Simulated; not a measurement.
# CaH4SO6: 17O NMR of the central transition

Cell: a Materials Project structure (computed, not necessarily an observed phase), taken as it stands.

```cif
data_CaH4SO6
_symmetry_space_group_name_H-M 'C2/c'
_symmetry_Int_Tables_number 15
_cell_length_a 6.4107
_cell_length_b 15.0855
_cell_length_c 5.7642
_cell_angle_alpha 90.000
_cell_angle_beta 114.232
_cell_angle_gamma 90.000
loop_
_atom_site_label
_atom_site_type_symbol
_atom_site_symmetry_multiplicity
_atom_site_Wyckoff_symbol
_atom_site_fract_x
_atom_site_fract_y
_atom_site_fract_z
Ca Ca 4 e 0.5000 0.8299 0.2500
H3 H 8 f 0.7459 0.9933 0.5900
H7 H 8 f 0.2500 0.0900 0.2424
S S 4 e 0.5000 0.3286 0.2500
O13 O 8 f 0.8025 0.8846 0.0842
O14 O 8 f 0.4141 0.7276 0.9048
O17 O 8 f 0.7072 0.0700 0.0809
```

One atom of each set is listed; the run and its k-mesh use a cell of 24 atoms with edges of 8.20, 8.20, 5.76 Å.

Computed with an electronic-structure code: DFT, r2SCAN, plane waves and PAW, scalar-relativistic, 500 eV cutoff, Γ-centred 4×4×4 k-points, Fermi–Dirac smearing 0.02 eV.

17O has I = 5/2 and Q = -25.58 mb (Pyykkö 2018); at 18.8 T its Larmor frequency is ν₀ = 108.6 MHz. Only the quadrupole interaction is simulated: positions count from each site's isotropic chemical shift, and shift anisotropy, dipolar and J coupling are left out.

(1) What does the 17O spectrum (static powder) show for each site?

## Answers

(1) 

```tsv
site	first shell	C_Q (MHz)	η	P_Q (MHz)	δ_QIS (ppm)	breadth (kHz)
O13	1 S at 1.50 Å; also 2 H at 1.81–1.88 Å, 1 Ca at 2.62 Å	-8.57	0.05	8.57	-37.4	22.1
O14	1 S at 1.49 Å; also 2 Ca at 2.40–2.58 Å	-8.59	0.08	8.60	-37.6	22.8
O17	2 H at 0.98–0.99 Å, angle 107°; also 1 Ca at 2.37 Å	9.27	0.74	10.1	-51.7	41.4
```

δ_QIS = −(ν_Q²/30ν₀²)[I(I+1) − 3/4](1 + η²/3) × 10⁶ ppm with ν_Q = 3|C_Q|/[2I(2I−1)]; it falls as 1/B₀² in ppm, and the breadth as 1/B₀ in kHz.

At O13 and O14 V_zz points along its bond to S (within 2°) in each case. At O17 V_zz stands upright on the plane of its two bonds (within 2°).

The largest force is 0.6 eV/Å, so the atoms aren't at the calculated equilibrium and relaxing them would move these values.

The run took 81 s of wall time (81 s of CPU time) and 1.4 GiB at its peak, on 1 thread of Arm Neoverse V2 (aarch64; 8 cores open to the job, memory cap 2.5 GiB, no GPU), a shared host with a load of 0.5 a core.
